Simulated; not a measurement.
## Al2O3: the effect of functional

Crystal: Al2O3.

```xyz
5
Lattice="3.0175 0.0000 0.0000 -1.5087 2.6132 0.0000 0.0000 0.0000 7.5746" Properties=species:S:1:pos:R:3 pbc="T T T"
Al    0.0000    0.0000    5.4693
Al    0.0000    0.0000    2.1054
O     0.0000    0.0000    3.7873
O     1.5087    0.8711    6.0638
O     0.0000    1.7421    1.5108
```

Measurements of this composition are mostly on another form, of space group No. 167.

Alike in all runs:

```yaml
Program: an electronic-structure code
Task: band structure
Potentials_or_basis: all-electron LAPW, scalar-relativistic
Cutoff: 469 eV (chosen from the basis error)
Basis_error_allowed: 0.002 eV/atom
k_mesh: 10 × 10 × 4
Occupations: fermi-dirac, width 0.05 eV
Spin: no spin polarisation
```

Problem. One run gave: gap on the mesh 2.23 eV; pressure -8.1 GPa; largest force 0.47 eV/Å. Which functional did it use?
A. PBEsol
B. LDA
C. r2SCAN

Solution. B.

```tsv
functional	gap on the mesh (eV)	pressure (GPa)	largest force (eV/Å)
PBEsol	2.24	-3.7	0.21
LDA	2.23	-8.1	0.47
r2SCAN	3.00	-5.4	0.41
```

Wall-clock times with 5 atoms in the input: LDA band structure, 28 s; PBEsol band structure, 30 s; r2SCAN band structure, 33 s. They ran on 4 threads of Intel Xeon at 2.5 GHz (Skylake/Cascade Lake). The times give a sense of scale, and aren't a controlled comparison. The hosts were shared, so the times are rough. The program was a development build.
